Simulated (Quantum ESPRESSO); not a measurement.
# KNbO3: zone-centre phonons under several settings

```
Nb K O
1.0
     3.99600    0.00000    0.00000
     0.00000    3.99600    0.00000
     0.00000    0.00000    4.06300
Nb K O
1 1 3
Direct
  0.50000 0.50000 0.50000
  0.00000 0.00000 0.01800
  0.00000 0.50000 0.54000
  0.50000 0.00000 0.54000
  0.50000 0.50000 0.04400
```

Measurements of this composition are mostly on another form, of space group No. 38.

All runs used Quantum ESPRESSO 7.5; k mesh 4 × 4 × 4, shifted; no spin polarisation; occupations smeared at first, fixed for the response.

```tsv
level	potentials	geometry	cutoff (eV)	volume (Å³/atom)	lowest optical mode without the field (cm⁻¹)	highest optical mode without the field (cm⁻¹)	sum of the Born charges (e)
RPBE	PseudoDojo 0.4.1 SR PBE standard	given cell, atoms relaxed	1143	12.98	?	?	?
WC	PseudoDojo 0.4.1 SR PBE standard	relaxed cell	1143	12.78	83i	547	0.16
PBE	SSSP 1.3 efficiency PBE	relaxed cell	816	13.35	110i	608	0.06
rev-vdW-DF2	PseudoDojo 0.4.1 SR PBE standard	relaxed cell	1143	12.98	99i	563	0.12
```

**Question.** What stands in the row left open?

**Answer.** Lowest optical mode without the field 131i cm⁻¹; highest optical mode without the field 570 cm⁻¹; sum of the Born charges 0.13 e.

Values marked i are imaginary: the cell is unstable against those modes at that level, or the meshes are too thin.

Caveats: some modes are imaginary; the potentials were made for another functional, which shifts forces and pressure (some runs); the cell is more than 3 GPa from zero pressure, which shifts response properties (some runs).

For the row left open. Caveat: the potentials were made for another functional, which shifts forces and pressure; some modes are imaginary; the cell is more than 3 GPa from zero pressure, which shifts response properties; the Born charges break their sum rule by 0.13 e, a sign of too thin a mesh.

Wall times: RPBE phonon run, 18 min; WC phonon run, 19 min; PBE phonon run, 20 min; rev-vdW-DF2 phonon run, 22 min. They ran on one thread of various Intel Xeon processors. This isn't a like-for-like benchmark. The hosts were shared with other jobs.
